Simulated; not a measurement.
Ca3BiN, space group Pm-3m: an equation of state with a fit, run with an electronic-structure code, Python API.

`ca3bin.py`
```python
"""Energy against volume for Ca3BiN, with a fit."""

import warnings

import dft as az
from ase.eos import EquationOfState
from ase.units import GPa
import numpy as np

params = {
    "xc": "PBEsol",
    "smearing": "Methfessel-Paxton",
    "width_ev": 0.05,
    "ecut": 500,
    "kgrid": (5, 5, 5),
}

VECTORS = np.array([
    [4.8884, 0.0, 0.0],
    [0.0, 4.8884, 0.0],
    [0.0, 0.0, 4.8884],
])
SITES = [
    ("Ca", (0.0, 0.5, 0.5)),
    ("Ca", (0.5, 0.0, 0.5)),
    ("Ca", (0.5, 0.5, 0.0)),
    ("Bi", (0.0, 0.0, 0.0)),
    ("N", (0.5, 0.5, 0.5)),
]


def crystal_on(cell):
    crystal = az.Crystal(lattice=az.Lattice.of(cell))
    for symbol, position in SITES:
        crystal = crystal.atom(symbol, position)
    return crystal

warnings.simplefilter("ignore", az.DeckWarning)

# uniform scaling of the cell
volumes, energies = [], []
for scale in np.linspace(0.92, 1.08, 7):
    cell = VECTORS * scale ** (1 / 3)
    model = (
        crystal_on(cell).calculation()
        .functional(params["xc"])
        .pseudopotentials("paw")
        .occupations(params["smearing"], width=params["width_ev"])
        .basis(params["ecut"])
        .kpoints(*params["kgrid"])
    )
    rep = model.run(threads=1).report
    volumes.append(abs(np.linalg.det(cell)) / len(SITES))
    energies.append(rep["free_energy_ev"] / len(SITES))
    print(f"V = {volumes[-1]:8.4f} A^3/atom  F = {energies[-1]:.5f} eV/atom")

eos = EquationOfState(volumes, energies, eos="vinet")
v0, e0, bulk = eos.fit()
print(f"V0 = {v0:.4f} A^3/atom, E0 = {e0:.5f} eV/atom, B = {bulk / GPa:.1f} GPa")
```

From its runs, with one value withheld:

| V (Å³/atom) | F less the lowest row shown (meV/atom) |
| --- | --- |
| 21.494 | 13.88 |
| 22.117 | 3.31 |
| 22.740 | 0.00 |
| 23.363 | 2.99 |
| 23.986 | 11.44 |
| 24.609 | 24.62 |
| 25.232 | ? |

What is the missing energy at 25.232 Å³ an atom?

A third-order Birch-Murnaghan fit, E = E0 + (9 V0 B0 / 16) [(t - 1)³ B' + (t - 1)² (6 - 4t)] with t = (V0/V)^(2/3), through the 6 rows shown gives V0 = 22.741 Å³, B0 = 59.0 GPa, B' = 4.21 and E0 = 0.00 meV. At V = 25.232 Å³, t = 0.93305, and the fit extrapolates to 41.92 meV. The run gave 41.94 meV, a miss of 0.02 meV.

Reading the output:
- Spin-orbit coupling, which matters for elements this heavy, is left out.
- The structure is a deposited one; some such entries were measured under pressure or heat, so a shift against it needn't be the functional's error alone.
- Wall time of the script: 13 s on 1 thread of Arm Neoverse V2 (shared host), peak memory 0.45 GiB.
